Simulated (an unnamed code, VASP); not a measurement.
# Ga36N37 (start site: N_i (6-fold void)): VASP beside the unnamed code, part 2 of 2

Wanted: the spread between two codes on one cell, functional and k mesh. Of the first pair: The structure shown is the start of the unnamed-code relaxation below; VASP solves that cell, so the two are compared at the walk's first step.

VASP 6.6.1 and the unnamed code.

So far. Step 3 (VASP: single point, r2SCAN, start cell, pair 1): The run ends at a pressure of 7.38 GPa, with forces up to 6.6 eV/Å.

### Step 4. Side by side

Known differences besides the potentials themselves: VASP keeps PBE cores, the unnamed code makes them for the functional; fixed occupations in the unnamed code, narrow Gaussian smearing in VASP; the cutoff is 500 eV in the unnamed code and 580 eV in VASP (PREC = Accurate, projectors in real space). Total energies have different zeros and are not compared.

Forces on 9 of the 73 atoms, those with the largest forces and the largest differences (eV/Å; atoms numbered as in POSCAR):

```
atom         unnamed x, y, z            VASP x, y, z
Ga21  -0.265, -0.069, -1.169  -0.311, -0.038, -1.211
Ga23   0.555, -0.076, -1.630   0.538, -0.084, -1.673
Ga34     1.018, 0.742, 0.178     1.004, 0.763, 0.218
 N54  -1.542, -0.668, -1.337  -1.569, -0.680, -1.362
 N57   -4.868, -1.039, 4.283   -4.884, -1.023, 4.274
 N60     0.196, 0.384, 1.642     0.195, 0.392, 1.670
 N69    5.313, -0.810, 2.928    5.280, -0.819, 2.902
 N70   -0.325, 2.518, -2.640   -0.355, 2.510, -2.627
 N73  -2.242, -1.037, -3.750  -2.142, -1.084, -3.736
```

The forces differ by 17 meV/Å r.m.s., which is 1.8 % of the r.m.s. force of 0.946 eV/Å (both taken over all components). The cell carries a charge of -1 e against a uniform background, so its pressure also hangs on how the neutralising background is counted, and in a defect's cell a gap may be the spacing between its levels.

### Step 5. The unnamed code: relaxation, r2SCAN

This run makes the geometry at which the two programs are then compared.

The structure compared here is the end of the unnamed-code relaxation.

This is the run of step 2 again, met here at its other cell.

### Step 6. VASP: single point, r2SCAN, relaxed atoms in a fixed cell, pair 2

The same cell, functional and mesh now go to VASP, with its own data sets.

Input file INCAR:

```
SYSTEM = Ga36N37
PREC = Accurate
ENCUT = 580
EDIFF = 1E-06
NELM = 120
ISMEAR = 0
SIGMA = 0.01
LREAL = Auto
ALGO = Normal
METAGGA = R2SCAN
LASPH = .TRUE.
NELECT = 654
NBANDS = 384
LORBIT = 11
LWAVE = .FALSE.
LCHARG = .FALSE.
ISIF = 2
ISYM = 0
GGA_COMPAT = .FALSE.
EFERMI = MIDGAP
LMIXTAU = .TRUE.
NCORE = 2
```

Input file POSCAR:

```
Ga36N37
1.0
    9.5498178300     -0.0000000087      0.0000000000
   -4.7749089075      8.2703848243      0.0000000000
    0.0000000000      0.0000000000     10.3676634600
Ga N
36 37
Direct
    0.2189000000      0.1084200000      0.2510300000
    0.1090900000      0.2196400000      0.4996200000
    0.2207800000      0.1089900000      0.7520800000
    0.1079100000      0.2200000000      0.0001000000
    0.2226900000      0.4448600000      0.2513500000
    0.1097500000      0.5538900000      0.5015400000
    0.2197200000      0.4411200000      0.7519000000
    0.1099500000      0.5542500000      0.0018800000
    0.2226000000      0.7781500000      0.2517600000
    0.1123700000      0.8867300000      0.5058400000
    0.2213300000      0.7754800000      0.7550000000
    0.1060000000      0.8859000000      0.0012600000
    0.5567800000      0.1086600000      0.2503000000
    0.4423400000      0.2194600000      0.5004400000
    0.5545100000      0.1090100000      0.7523000000
    0.4421100000      0.2187300000      0.0030700000
    0.5545400000      0.4425800000      0.2497400000
    0.4391400000      0.5483300000      0.5052300000
    0.5530000000      0.4397400000      0.7533800000
    0.4434200000      0.5547100000      0.9987900000
    0.5359000000      0.7602800000      0.2621200000
    0.4397800000      0.8873300000      0.5050700000
    0.5559000000      0.7756200000      0.7435100000
    0.4472100000      0.8858900000      0.0020300000
    0.8989700000      0.1341300000      0.2471300000
    0.7755400000      0.2199600000      0.4998900000
    0.8871100000      0.1082000000      0.7417600000
    0.7776100000      0.2206900000      0.0002500000
    0.8890300000      0.4459500000      0.2520200000
    0.7743400000      0.5478900000      0.5060200000
    0.8880300000      0.4413200000      0.7520700000
    0.7767300000      0.5544600000      0.9996700000
    0.8938500000      0.7592600000      0.2630600000
    0.7746900000      0.8835700000      0.4738500000
    0.8859400000      0.7756700000      0.7447800000
    0.7791900000      0.8935100000      0.9833800000
    0.2197300000      0.1074900000      0.4396500000
    0.1195100000      0.2291000000      0.1884000000
    0.2201500000      0.1089600000      0.9403400000
    0.1117900000      0.2206000000      0.6869200000
    0.2195400000      0.4416300000      0.4395100000
    0.1112300000      0.5558000000      0.1905600000
    0.2205000000      0.4432100000      0.9392000000
    0.1103000000      0.5539500000      0.6900100000
    0.2204800000      0.7758600000      0.4400700000
    0.1081200000      0.8855700000      0.1900800000
    0.2218700000      0.7770700000      0.9426500000
    0.1122500000      0.8872800000      0.6927800000
    0.5531700000      0.1081100000      0.4391500000
    0.4418500000      0.2175800000      0.1908200000
    0.5542900000      0.1089400000      0.9405700000
    0.4425500000      0.2188400000      0.6895100000
    0.5536300000      0.4418500000      0.4391900000
    0.4389100000      0.5483800000      0.1860900000
    0.5530800000      0.4405300000      0.9409800000
    0.4414200000      0.5490300000      0.6916100000
    0.5383200000      0.7674800000      0.4509800000
    0.4436600000      0.8848500000      0.1910300000
    0.5521400000      0.7734000000      0.9315700000
    0.4416700000      0.8878100000      0.6919400000
    0.8901700000      0.1160500000      0.4355800000
    0.7768200000      0.2326200000      0.1879800000
    0.8919700000      0.1187900000      0.9272500000
    0.7750200000      0.2208100000      0.6871500000
    0.8877000000      0.4419600000      0.4401200000
    0.7755100000      0.5480500000      0.1870100000
    0.8885300000      0.4438600000      0.9391700000
    0.7740400000      0.5492600000      0.6925000000
    0.8939400000      0.7665000000      0.4515000000
    0.7942500000      0.9497500000      0.1517000000
    0.8869000000      0.7740700000      0.9339300000
    0.7768200000      0.8867400000      0.6794500000
    0.7554500000      0.8386800000      0.2608000000
```

Input file KPOINTS:

```
Points of the shifted mesh
1
Reciprocal
 0.2500000000  0.2500000000  0.2500000000 1
```

PAW data sets: Ga_d and N (PBE family, release 64).

On the command line:

```
$ mpirun -np 8 vasp_std
```

Numbers of over 12 decimals in the logs are rounded to 6 here.

Output:

```text
[banner, memory and clock lines left out]
running    8 mpi-ranks, on    1 nodes
[...]
[... a notice as in an earlier step ...]

 LDA part: xc-table for (None), standard interpolation
 POSCAR, INCAR and KPOINTS ok, starting setup
[...]
entering main loop
       N       E                     dE             d eps       ncg     rms          rms(c)
DAV:   1     0.133567683125E+05    0.13357E+05   -0.24532E+05   768   0.351E+03
DAV:   2     0.267027637090E+04   -0.10686E+05   -0.10173E+05   768   0.101E+03
DAV:   3    -0.432833590636E+03   -0.31031E+04   -0.29092E+04   896   0.354E+02
DAV:   4    -0.900874872999E+03   -0.46804E+03   -0.45615E+03   800   0.135E+02
DAV:   5    -0.968187545108E+03   -0.67313E+02   -0.66562E+02  1304   0.494E+01BRMIX: very serious problems
 the old and the new charge density differ
 old charge density:   653.00000 new  654.00000
    0.441E+01
DAV:   6    -0.843066742619E+03    0.12512E+03   -0.23711E+02  1248   0.578E+01    0.143E+01
DAV:   7    -0.790321433618E+03    0.52745E+02   -0.55986E+01   896   0.166E+01    0.101E+01
DAV:   8    -0.827935578601E+03   -0.37614E+02   -0.22860E+01   888   0.354E+01    0.483E+00
DAV:   9    -0.784873379014E+03    0.43062E+02   -0.11199E+01   864   0.149E+01    0.409E+00
[...]
DAV:  24    -0.787473205105E+03   -0.71318E-05   -0.94519E-06   680   0.117E-02    0.161E-03
DAV:  25    -0.787473202199E+03    0.29062E-05   -0.45117E-06   656   0.135E-02    0.153E-03
DAV:  26    -0.787473201202E+03    0.99688E-06   -0.68408E-07   456   0.301E-03
   1 F= -.78747320E+03 E0= -.78747320E+03  d E =0.000000E+00
```

From OUTCAR (step 6):

```text
  FREE ENERGIE OF THE ION-ELECTRON SYSTEM (eV)
  ---------------------------------------------------
  free  energy   TOTEN  =      -787.4732012021 eV

  energy  without entropy=     -787.4732012021  energy(sigma->0) =     -787.47320120

[... 1 part as in an earlier step ...]
```

The run ends at a pressure of 6.06 GPa, with forces up to 0.055 eV/Å.

### Step 7. Side by side

The two programs side by side:

```csv
quantity,unnamed code,VASP,difference
gap on the k mesh (eV),2.105,2.084,+0.021
```

A gap on the mesh is an upper bound, since the band edges may lie between its points. The cell carries a charge of -1 e against a uniform background, so its pressure also hangs on how the neutralising background is counted, and in a defect's cell a gap may be the spacing between its levels.

### Step 8. Outcome

```json
{"r.m.s. force difference (single point, r2SCAN, start cell, pair 1)": "1.8 % of the r.m.s. force", "difference in gap on the k mesh (single point, r2SCAN, relaxed atoms in a fixed cell, pair 2)": "0.021 eV"}
```

The r.m.s. force difference is 1.8 % of the r.m.s. force (single point, r2SCAN, start cell, pair 1), within the 3 % picked in this series as the mark of a large difference. How closely two codes agree says nothing of how well the functional describes the real material.

[Lines on the potential files, build, host, timing and source positions are cut from VASP's logs without a mark.]

[Logs are printed without paths, hosts, clocks, repeated set-up lines and the standing remarks that a program may print on its own settings, such as how far it seeks lower states.]

[Hosts, paths, dates, database ids (printed as entryN), source tags and the programs' standing remarks are cut or masked in the printed files.]

[VASP runs that did not converge can be left out without a line of their own.]
